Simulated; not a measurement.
## Zr₃N₄: Quadrupolar parameters

The cell is a structure deposited in the COD, ions relaxed with PBE at fixed cell.

Space group I-43d (No. 220); a = 6.7400 Å.

```
site  Wyckoff  site symmetry       x       y       z
  Zr      12a           -4..  0.3750  0.0000  0.2500
   N      16c            .3.  0.0687  0.0687  0.0687
```

One atom of each set is listed; the run and its k-mesh use a cell of 14 atoms with edges of 5.84, 5.84, 5.84 Å.

Method: Kohn–Sham DFT, PBE, plane waves and PAW (field gradients read without the response of the frozen cores, which leaves them typically 4 to 6 % off), scalar-relativistic, 420 eV cutoff, Γ-centred 6×6×6 k-points, Fermi–Dirac smearing 0.02 eV.

V_zz is the principal component of the electric field gradient with the largest magnitude, η = (V_xx − V_yy)/V_zz and C_Q = eQV_zz/h. ν_Q = 3|C_Q|/[2I(2I − 1)].

Zr-91: I = 5/2, Q = -176.0 mb; ¹⁴N: I = 1, Q = 20.44 mb. Quadrupole moments are those of Pyykkö's year-2017 table.

| site | atoms | first shell | C_Q (MHz) | η | ν_Q (MHz) |
| --- | --- | --- | --- | --- | --- |
| Zr | 6 | 8 N at 2.23–2.44 Å | -42.2 | 0.00 | 6.33 |
| N | 8 | 6 Zr at 2.23–2.44 Å | 0.291 | 0.00 | 0.436 |

An axis of threefold or higher order runs through Zr and N, so V_zz lies along it and η is zero.

Without spin–orbit coupling (the program notes it for Zr) the gradients can shift by some per cent, and by up to a factor of two, as the program warns. With a gap of 0.7 eV on this mesh, small gradients can still move by 0.1 × 10²¹ V/m² or more as the k-mesh gets denser.

Run time: the run behind this (14 atoms in its input) took 28 s of wall time on one thread of AMD EPYC 9R14 (Zen 4), with a peak memory of 0.53 GiB. The command was `dft run input.yaml --threads 1 --pin off --max-ram 3072MiB --backend cpu --events-out ev --progress --plain --runs-dir out`. The host was shared, and the program was a development build.
